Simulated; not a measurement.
**Point defect: Ru on a Hf site in HfO2**

These are results of DFT PBE, scalar-relativistic, plane waves, PAW, not measurements. Settings: 420 eV cutoff, 2×2×2 k-mesh, shifted by half a step, Gaussian smearing of 0.01 eV, collinear spin.

Host crystal, relaxed:

```yaml
crystal:
  lattice:
    - [3.60430, 0.00000, 0.00000]
    - [0.00000, 3.60430, 0.00000]
    - [0.00000, 0.00000, 5.26397]
  atoms:
    - { symbol: Hf, position: [0.50000, 0.50000, 0.50000] }
    - { symbol: Hf, position: [0.00000, 0.00000, 0.00000] }
    - { symbol: O, position: [0.00000, 0.50000, 0.69325] }
    - { symbol: O, position: [0.50000, 0.00000, 0.80675] }
    - { symbol: O, position: [0.50000, 0.00000, 0.30675] }
    - { symbol: O, position: [0.00000, 0.50000, 0.19325] }
```

Supercell of 48 atoms, rows in host cell vectors: 0 2 1; 2 0 -1; -2 0 -1. Atoms relax at the host's cell, keeping the symmetry that the supercell leaves at the site. The cell is small, so energies carry finite-size errors of tenths of an eV. The host's Kohn–Sham gap is 4.67 eV.

Spin-orbit coupling is left out, which matters for the bands and energies of heavy elements. The starting moments were lost, and the run ended without a moment.

Defect: Ru on a Hf site, charge 0.

Command:

```bash
dft run input.yaml --threads 4 --pin off --max-ram 10240MiB --backend cpu --events-out ev --progress --plain --runs-dir out
```

The input:

```yaml
crystal:
  lattice:
    - [0.0, 7.2086095624, 5.2639672426]
    - [7.2086095624, 0.0, -5.2639672426]
    - [-7.2086095624, 0.0, -5.2639672426]
  atoms:
    - { symbol: Ru, position: [0.25, 0.25, 0.5], spin: 2.0 }
    - { symbol: Hf, position: [0.75, 0.0, 0.25] }
    - { symbol: Hf, position: [0.25, 0.5, 0.25] }
    - { symbol: Hf, position: [0.25, 0.0, 0.75] }
    - { symbol: Hf, position: [0.75, 0.75, 0.5] }
    - { symbol: Hf, position: [0.75, 0.25, 0.0] }
    - { symbol: Hf, position: [0.25, 0.75, 0.0] }
    - { symbol: Hf, position: [0.75, 0.5, 0.75] }
    - { symbol: Hf, position: [0.5, 0.25, 0.25] }
    - { symbol: Hf, position: [0.0, 0.0, 0.0] }
    - { symbol: Hf, position: [0.5, 0.5, 0.0] }
    - { symbol: Hf, position: [0.5, 0.0, 0.5] }
    - { symbol: Hf, position: [0.0, 0.75, 0.25] }
    - { symbol: Hf, position: [0.0, 0.25, 0.75] }
    - { symbol: Hf, position: [0.5, 0.75, 0.75] }
    - { symbol: Hf, position: [0.0, 0.5, 0.5] }
    - { symbol: O, position: [0.25, 0.0283739519, 0.5283739519] }
    - { symbol: O, position: [0.75, 0.7783739519, 0.2783739519] }
    - { symbol: O, position: [0.25, 0.2783739519, 0.2783739519] }
    - { symbol: O, position: [0.25, 0.7783739519, 0.7783739519] }
    - { symbol: O, position: [0.75, 0.5283739519, 0.5283739519] }
    - { symbol: O, position: [0.75, 0.0283739519, 0.0283739519] }
    - { symbol: O, position: [0.25, 0.5283739519, 0.0283739519] }
    - { symbol: O, position: [0.75, 0.2783739519, 0.7783739519] }
    - { symbol: O, position: [0.5, 0.2216260481, 0.4716260481] }
    - { symbol: O, position: [0.0, 0.9716260481, 0.2216260481] }
    - { symbol: O, position: [0.5, 0.4716260481, 0.2216260481] }
    - { symbol: O, position: [0.5, 0.9716260481, 0.7216260481] }
    - { symbol: O, position: [0.0, 0.7216260481, 0.4716260481] }
    - { symbol: O, position: [0.0, 0.2216260481, 0.9716260481] }
    - { symbol: O, position: [0.5, 0.7216260481, 0.9716260481] }
    - { symbol: O, position: [0.0, 0.4716260481, 0.7216260481] }
    - { symbol: O, position: [0.5, 0.4716260481, 0.7216260481] }
    - { symbol: O, position: [0.0, 0.2216260481, 0.4716260481] }
    - { symbol: O, position: [0.5, 0.7216260481, 0.4716260481] }
    - { symbol: O, position: [0.5, 0.2216260481, 0.9716260481] }
    - { symbol: O, position: [0.0, 0.9716260481, 0.7216260481] }
    - { symbol: O, position: [0.0, 0.4716260481, 0.2216260481] }
    - { symbol: O, position: [0.5, 0.9716260481, 0.2216260481] }
    - { symbol: O, position: [0.0, 0.7216260481, 0.9716260481] }
    - { symbol: O, position: [0.25, 0.2783739519, 0.7783739519] }
    - { symbol: O, position: [0.75, 0.0283739519, 0.5283739519] }
    - { symbol: O, position: [0.25, 0.5283739519, 0.5283739519] }
    - { symbol: O, position: [0.25, 0.0283739519, 0.0283739519] }
    - { symbol: O, position: [0.75, 0.7783739519, 0.7783739519] }
    - { symbol: O, position: [0.75, 0.2783739519, 0.2783739519] }
    - { symbol: O, position: [0.25, 0.7783739519, 0.2783739519] }
    - { symbol: O, position: [0.75, 0.5283739519, 0.0283739519] }
  host:
    lattice:
      - [3.6043047812, 0.0, 0.0]
      - [0.0, 3.6043047812, 0.0]
      - [0.0, 0.0, 5.2639672426]
    atoms:
      - { symbol: Hf, position: [0.5, 0.5, 0.5] }
      - { symbol: Hf, position: [0.0, 0.0, 0.0] }
      - { symbol: O, position: [0.0, 0.5, 0.6932520961] }
      - { symbol: O, position: [0.5, 0.0, 0.8067479039] }
      - { symbol: O, position: [0.5, 0.0, 0.3067479039] }
      - { symbol: O, position: [0.0, 0.5, 0.1932520961] }
basis:
  ecutwfc: 420
  xc_grid: 2
kpoints:
  mp_grid: { grid: [2, 2, 2], shift: [0.5, 0.5, 0.5] }
hamiltonian:
  xc: pbe
scf:
  occupations: { method: gaussian, width: 0.01 }
output:
  forces: true
  stress: false
  eigenvalues: true
  populations: true
  charged_corrections: { defect_position: [0.25, 0.25, 0.5] }
  write_density: true
  write_potential: true
  elf: true
  volumetric_format: npy
magnetization:
  spin_polarized: true
relax:
  adjacent_minimum: "off"
  f_tol: 0.025
  max_steps: 45
```

From the output:

```
Warning: RAYON_NUM_THREADS=4 ignored (pool sized by the plan → 4); use --threads N
Crystal: 48 atoms, lattice volume = 547.074 Å³
Basis set: ecut = 420 eV, 10705 PW (Γ), exchange–correlation on 120×120×120 points (8 copies of the dense FFT grid, shifted against one another)
Bands: 360, of which v1, the nominal top of the filled ones, is band 299 counted from 1 (298 counted from 0)
Symmetry: 8 space group operations
Space group: I-42m (ITA 121), of the structure as read, at distance tolerance 8.2e-5 Å
k-points: 3 of 8 (time reversal used)
relax step   1: F+E_penalty+E_count = -259932.26885551 eV  Δ(F+E_penalty+E_count) = +0.000e0 eV  max|allowed force component| = 9.618e-1 eV/Å  Δτ_max = 0.0000 Å
relax step   2: F+E_penalty+E_count = -259932.44930817 eV  Δ(F+E_penalty+E_count) = -1.805e-1 eV  max|allowed force component| = 2.345e-1 eV/Å  Δτ_max = 0.0602 Å
relax step   3: F+E_penalty+E_count = -259932.51425382 eV  Δ(F+E_penalty+E_count) = -6.495e-2 eV  max|allowed force component| = 1.732e-1 eV/Å  Δτ_max = 0.0349 Å
relax step   4: F+E_penalty+E_count = -259932.56461215 eV  Δ(F+E_penalty+E_count) = -5.036e-2 eV  max|allowed force component| = 1.162e-1 eV/Å  Δτ_max = 0.0789 Å
relax step   5: F+E_penalty+E_count = -259932.57161184 eV  Δ(F+E_penalty+E_count) = -7.000e-3 eV  max|allowed force component| = 7.687e-2 eV/Å  Δτ_max = 0.0315 Å
relax step   6: F+E_penalty+E_count = -259932.57519612 eV  Δ(F+E_penalty+E_count) = -3.584e-3 eV  max|allowed force component| = 4.426e-2 eV/Å  Δτ_max = 0.0074 Å
relax step   7: F+E_penalty+E_count = -259932.57635213 eV  Δ(F+E_penalty+E_count) = -1.156e-3 eV  max|allowed force component| = 4.053e-2 eV/Å  Δτ_max = 0.0092 Å
relax step   8: F+E_penalty+E_count = -259932.57719163 eV  Δ(F+E_penalty+E_count) = -8.395e-4 eV  max|allowed force component| = 5.611e-3 eV/Å  Δτ_max = 0.0052 Å
SCF converged after 9 iterations
Free energy (F): -259932.577192 eV
E sigma→0 (E₀):  -259932.577192 eV
Fermi energy:    16.338001 eV
```

The relaxation gained 0.31 eV in 8 steps. Time: 8.8 min on 4 threads of Oxide Virtual Turin-like Processor (Zen 5), on a shared host, peak memory 4.1 GiB.